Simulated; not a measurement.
# TlPF6: gradients before and after relaxing the atoms

Start: a COD entry.

Space group Pa-3 (No. 205); a = 7.9400 Å.

| site | Wyckoff | site symmetry | x | y | z |
| --- | --- | --- | --- | --- | --- |
| Tl | 4b | .-3. | 0.5000 | 0.5000 | 0.5000 |
| P | 4a | .-3. | 0.0000 | 0.0000 | 0.0000 |
| F | 24d | 1 | 0.1330 | 0.1330 | 0.9340 |

One atom of each set is listed.

Level of theory: DFT, PBE, plane waves and PAW, scalar-relativistic, 420 eV cutoff, Γ-centred 3×3×3 k-points, Fermi–Dirac smearing 0.02 eV.

The largest force at the start is 2.1 eV/Å. Relaxing the ions at fixed cell moves them by 0.086 Å at most (atom 11, F) and 0.075 Å rms.

| site | moved (Å) | first shell before | first shell after | V_zz before (10²¹ V/m²) | η before |
| --- | --- | --- | --- | --- | --- |
| Tl | 0.000 | 18 F at 3.14–3.76 Å | 18 F at 3.07–3.76 Å | -1.05 | 0.00 |
| P | 0.000 | 6 F at 1.58 Å | 6 F at 1.64 Å | -0.092 | 0.00 |
| F | 0.086 | 1 P at 1.58 Å | 1 P at 1.64 Å | 17.28 | 0.08 |

(1) What are V_zz and η after the relaxation?

## Answers

(1) 

```
site  V_zz after  η after  change of V_zz
  Tl        0.78     0.00           +1.83
   P      -0.054     0.00           +0.04
   F       18.85     0.08           +1.57
```

The largest change of V_zz is on Tl, from -1.05 to 0.78. In per cent, |V_zz| changes by +9 on F (all sites that start above 0.5, bar those whose gradient vanishes or changes sign or whose main axis turns by over 40°). V_zz changes sign on Tl (same axis).

Spin–orbit coupling is left out, which by the program's warning shifts gradients at and beside heavy atoms such as Tl by some per cent, and by up to a factor of two.

Of two timed runs behind this (inputs of 32 atoms), the shorter needed 31 s of wall time and the longer 74 s, on one thread of Arm Neoverse V2. Launch command: `dft run input.yaml --threads 1 --pin off --max-ram 3072MiB --backend cpu --events-out ev --progress --plain --runs-dir out`. The hosts were shared with other jobs. The program was a development build.
